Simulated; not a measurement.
Calculated Sn-119 Mössbauer parameters for ScF3 with Sn replacing Sc

Cell: a supercell of ScF3 (space group R-3c) built from an entry of the Crystallography Open Database (COD; perhaps a calculated or model structure), with all atoms left at the host's positions.

Space group R-3:H (No. 148); a = 10.4889, c = 14.1092 Å, γ = 120.00°.

```csv
site,Wyckoff,site symmetry,x,y,z
Sn,3b,-3.,0.0000,0.0000,0.5000
Sc2,9d,-1,0.8333,0.1667,0.1667
Sc5,3a,-3.,0.0000,0.0000,0.0000
Sc6,9e,-1,0.1667,0.8333,0.3333
F9,18f,1,0.8333,0.9678,0.4167
F10,18f,1,0.0000,0.8012,0.7500
F11,18f,1,0.8333,0.4678,0.4167
F12,18f,1,0.3333,0.9678,0.4167
```

One atom of each set is listed; the run and its k-mesh use a cell of 32 atoms with edges of 7.67, 7.67, 7.67 Å.

Method: Kohn–Sham DFT, PBE, plane waves and PAW, scalar-relativistic, 420 eV cutoff, Γ-centred 3×3×3 k-points, Fermi–Dirac smearing 0.01 eV, cell charge +1.

Isomer shifts (against SnO₂) follow from the electron density at the nucleus, δ = α(ρ − ρ₀), with α = 0.099 mm s⁻¹ a₀³ and ρ₀ = 183191.44 a₀⁻³ from a line fitted to 8 measured compounds at this level of theory (rms miss 0.12 mm/s). ΔE_Q = ½eQV_zz(1 + η²/3)^½ with Q = -0.132 b for the 23.9 keV state.

(1) Give the isomer shift and quadrupole splitting of each Sn site.

Results:

(1) 

| site | atoms | first shell | ρ − ρ₀ (a₀⁻³) | δ (mm/s) | ΔE_Q (mm/s) | η |
| --- | --- | --- | --- | --- | --- | --- |
| Sn | 1 | 6 F at 1.99 Å | -4.9 | -0.48 | 0.18 | 0.00 |

The shift of Sn is typical of Sn(IV) in an ionic setting.

The defect repeats with the cell of 32 atoms, so it feels its images: sites between two images don't show the values beside a lone defect, and zeros or small values of η there can come from the images' arrangement. A uniform background compensates the cell's charge. Without spin–orbit coupling (the program notes it for Sn) the gradients can shift by some per cent, and by up to a factor of two, as the program warns. The cell keeps the host's lattice, where the PBE pressure is 8 GPa (in a charged cell this depends on the convention for the mean potential). The neighbours have not yet relaxed around the defect (largest force 1.1 eV/Å), so a real crystal will differ. Shifts outside the range of the fitted compounds (-0.5 to 3.2 mm/s for Sn) are extrapolations.

Time and hardware: the run behind this (32 atoms in its input) took 2.6 min on one thread of AMD EPYC (Zen 3), with a peak memory of 1 GiB. Launch command: `dft run input.yaml --threads 1 --pin off --max-ram 3072MiB --backend cpu --events-out ev --progress --plain --runs-dir out`. The machine was shared, so the time is rough. The program was a development build.
